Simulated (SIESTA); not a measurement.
The system is CaH2O2 (Portlandite).

```
CELL_PARAMETERS angstrom
3.58900 0.00000 0.00000
-1.79450 3.10817 0.00000
0.00000 0.00000 4.91100
ATOMIC_POSITIONS crystal
Ca 0.00000 0.00000 0.00000
O 0.66667 0.33333 0.23410
O 0.33333 0.66667 0.76590
H 0.66667 0.33333 0.42850
H 0.33333 0.66667 0.57150
```

Base run:

```yaml
Program: SIESTA 5.4.2
Functional: PBEsol
Potentials_or_basis: PseudoDojo 0.4 standard (PBEsol files)
Basis: DZP (energy shift 0.003 Ry; two zetas on semicore shells; d shell added on Ca)
Grid_cutoff: 800 Ry
Energy_shift: 0.003 Ry
k_mesh: 9 × 9 × 6
Occupations: fermi-dirac, width 0.05 eV
Spin: no spin polarisation
```

Its results: band gap on the k mesh 4.10 eV, direct; pressure 1.1 GPa; largest force 1.721 eV/Å.

**Question.** The run is repeated on the same cell with these changes: functional from PBEsol to LDA; potentials or basis from PseudoDojo 0.4 standard (PBEsol files) to PseudoDojo 0.4 standard (LDA files). What comes out?

**Answer.** Band gap on the k mesh 3.97 eV, direct; pressure -1.6 GPa; largest force 1.968 eV/Å.

Caveats: the basis of atomic orbitals isn't converged, which shifts pressures, moduli and gaps; forces of over 1 eV/Å show positions far from the minimum, so gaps and moduli don't describe the material at rest.

Wall time of the runs with 5 atoms in the input: LDA band structure, 62 s; PBEsol band structure, 65 s. They ran on one thread of Arm Neoverse V1. Launch command of the longer: `siesta CaH2O2.fdf > CaH2O2.out 2>&1`. The times give a sense of scale, and aren't a controlled comparison. The hosts were shared with other jobs, which can slow a run.
